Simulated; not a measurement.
## Clamped-ion strain scan in TaO2

Computed with DFT PBEsol, scalar-relativistic, plane waves, PAW. Settings: plane waves to 420 eV, k-mesh 10×10×16 (Γ-centred), Gaussian smearing 0.15 eV. Spin–orbit coupling is left out, which can shift energies with elements as heavy as these. No spin polarisation. Energies are free energies at this smearing, counted from the undisturbed cell; pressure is positive in compression.

Zero of the scan (relaxed at this level; it needn't be the usual structure):

```yaml
crystal:
  lattice:
    - [4.95094, 0.00000, 0.00000]
    - [0.00000, 4.95094, 0.00000]
    - [0.00000, 0.00000, 2.85082]
  atoms:
    - { symbol: Ta, position: [0.00000, 0.00000, 0.50000] }
    - { symbol: Ta, position: [0.50000, 0.50000, 0.00000] }
    - { symbol: O, position: [0.71344, 0.28656, 0.50000] }
    - { symbol: O, position: [0.28656, 0.71344, 0.50000] }
    - { symbol: O, position: [0.21344, 0.21344, 0.00000] }
    - { symbol: O, position: [0.78656, 0.78656, 0.00000] }
```

The cell is strained by ε times the Voigt pattern (0, 0, 0, 1, 0, 0) (xx, yy, zz, yz, xz, xy; engineering shear) with fractional coordinates fixed. The cell is metallic on the mesh throughout.

```csv
ε,ΔE (meV/atom)
-0.0600,22.1
-0.0300,5.5
0.0000,0.0
0.0075,0.3
0.0150,1.4
0.0225,3.1
0.0375,8.6
0.0450,12.4
0.0525,16.9
```

(1) Predict the stress summed along the pattern (GPa, tension positive) at each point.

Results:

(1)
| ε | stress summed along the pattern (GPa, tension positive) |
| --- | --- |
| -0.0600 | -10.13 |
| -0.0300 | -5.06 |
| 0.0000 | 0.00 |
| 0.0075 | 1.27 |
| 0.0150 | 2.53 |
| 0.0225 | 3.80 |
| 0.0375 | 6.33 |
| 0.0450 | 7.59 |
| 0.0525 | 8.86 |

Time and hardware: 9 of the runs behind this (PBEsol single point; inputs of 6 atoms) took 2.8 to 23 s of wall time each (median 23 s), on 1 to 2 threads of AMD EPYC 9R45 (Zen 5) or Intel Xeon 6975P-C (Granite Rapids). Launch command of the longest: `dft run input.yaml --threads 1 --pin off --max-ram 2560MiB --backend cpu --events-out ev --progress --plain --runs-dir out`. The hosts were shared with other jobs. The program was a development build.
